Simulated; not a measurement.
NaH with Te replacing H — gradients around a point defect

Defect: Te replacing H, cell charge -1, 54 atoms; a supercell of NaH (rock salt type, Fm-3m) built from a computed structure from the Materials Project (it need not be an observed phase), with the ions relaxed around the defect (PBE).

Space group Fm-3m (No. 225); a = 14.3185 Å.

```
site  Wyckoff  site symmetry       x       y       z
 Na1      32f            .3m  0.3357  0.8357  0.8357
 Na2      24e           4m.m  0.5000  0.0000  0.8099
 Na6      48h           m.m2  0.8326  0.1674  0.0000
Na27       4a           m-3m  0.0000  0.5000  0.5000
  Te       4b           m-3m  0.5000  0.0000  0.0000
 H29      48i           m.m2  0.6747  0.1747  0.0000
 H32      32f            .3m  0.8341  0.1659  0.1659
 H42      24e           4m.m  0.0000  0.5000  0.3398
```

One atom of each set is listed; the run and its k-mesh use a cell of 54 atoms with edges of 10.12, 10.12, 10.12 Å.

The numbers come from a DFT calculation (PBE, plane waves and PAW, scalar-relativistic, 420 eV cutoff, Γ-centred 3×3×3 k-points, Fermi–Dirac smearing 0.01 eV, cell charge -1).

V_zz is the principal component of the electric field gradient with the largest magnitude, η = (V_xx − V_yy)/V_zz and C_Q = eQV_zz/h.

Moments used: Q(23Na) = 104.0 mb; Q(2H) = 2.858 mb. A dash for C_Q marks nuclei without such a moment.

Task: List the sites by distance from the defect with their parameters.

Result: The run is not spin-polarised.

```
site  atoms alike  distance (Å)  V_zz (10²¹ V/m²)     η  C_Q (MHz)
  Te            1          0.00              0.00     –          –
 Na2            6          2.72             -2.04  0.00      -5.14
 H29           12          3.54            -0.061  0.39     -0.004
 Na1            8          4.07              0.18  0.00      0.447
 H42            6          4.86              0.11  0.00      0.007
 Na6           12          5.33             -0.34  0.33     -0.867
 H32            8          5.85            <0.005     –         ≈0
Na27            1          7.16              0.00     –          0
```

In the pure host every site is cubic and has no gradient, so all of these come from the defect and its images.

The impurity has 6 Na at 2.72 Å.

The defect repeats with the cell of 54 atoms, so it feels its images. Na6, H32 and Na27 lie about as near to a second image as to the first, so V_zz and η there (zeros too) aren't those beside a lone defect. The relaxation keeps the site symmetry m-3m of the start, so the impurity can't leave its site; a start off the site could end lower. A uniform background compensates the cell's charge. Without spin–orbit coupling the gradients at and beside Te can be off by some per cent, at some sites by more.

Timing: the run behind this (54 atoms in its input) took 4 min of wall time on one thread of Arm Neoverse V2. Launch command: `dft run input.yaml --threads 1 --pin off --max-ram 3072MiB --backend cpu --events-out ev --progress --plain --runs-dir out`. The machine was shared with other jobs. The program was a development build.
